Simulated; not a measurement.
AlN (F-43m), ideal shear of a crystal plane

Theory: DFT r2SCAN, scalar-relativistic, plane waves, PAW. Settings: plane waves to 500 eV, k-mesh 8×8×2 (Γ-centred), Gaussian smearing 0.05 eV. No spin polarisation. Energies are free energies at this smearing, counted from the undisturbed cell; pressure is positive in compression.

The undisturbed cell (relaxed at this level; this zinc-blende form isn't the usual structure):

```
Al N
1.0
     2.18490   -2.18490    0.00000
     2.18490    0.00000   -2.18490
     8.73960    8.73960    8.73960
Al N
6 6
Direct
  0.00000 0.00000 0.39580
  0.33333 0.33333 0.22913
  0.66667 0.66667 0.56247
  0.00000 0.00000 0.89580
  0.33333 0.33333 0.72913
  0.66667 0.66667 0.06247
  0.66667 0.66667 0.43747
  0.00000 0.00000 0.27080
  0.33333 0.33333 0.60413
  0.66667 0.66667 0.93747
  0.00000 0.00000 0.77080
  0.33333 0.33333 0.10413
```

The cut lies on the cell's a–b face, a (1 -1 1) plane (indices in the standard cell, whose axes needn't be the Cartesian ones shown) of area 8.27 Å², between layers 1.89 Å apart. Vector c is tilted by f times 1·a + 1·b (length 5.352 Å) with the atoms' Cartesian places fixed: one unrelaxed fault a cell. The traction is dγ/du, the slope of γ against the slip u in Å.

```csv
f,γ (mJ/m²),traction (GPa)
0.0000,0,0.0
0.0833,505,23.5
0.1667,2023,41.7
0.2500,3812,33.2
0.3333,4603,0.0
0.4167,3929,-25.7
0.5000,2776,-21.8
0.5833,2177,-5.3
0.6667,2128,0.0
0.7500,1936,-10.2
0.8333,1233,-19.8
0.9167,385,-15.8
```

**Question.** Read off the first barrier and the stress needed to climb it, and compare with Frenkel's sinusoid.

**Answer.** The first sampled maximum lies at f = 0.333, a slip of 1.78 Å, with γ ≈ 4603 mJ/m², which stands in for the unstable fault energy γ_us, and the steepest sampled slope before it is 41.7 GPa. A sinusoid γ = γ_us sin²(πu/λ) with its maximum there has λ = 3.57 Å and a largest slope πγ_us/λ = 40.5 GPa (1 mJ/m² per Å = 0.01 GPa). The stand-in is too high: a rotation axis of order three or more passes through this point, so the curvature is the same in every direction of the plane and the point is a peak of the γ-surface, which slip goes round.

**Question.** Is there a metastable fault on this line?

**Answer.** Apart from points where γ returns to about zero, no local minimum shows among the samples, so at this sampling the line offers no fault for a dislocation to split on; a fault can still lie off the line.

The cut is rigid; relaxing the faces lowers these energies and usually the stresses.

Cost: 12 runs of about 7.7 core-minutes in all, on Intel Xeon Platinum 8259CL (Skylake/Cascade Lake) (shared hosts).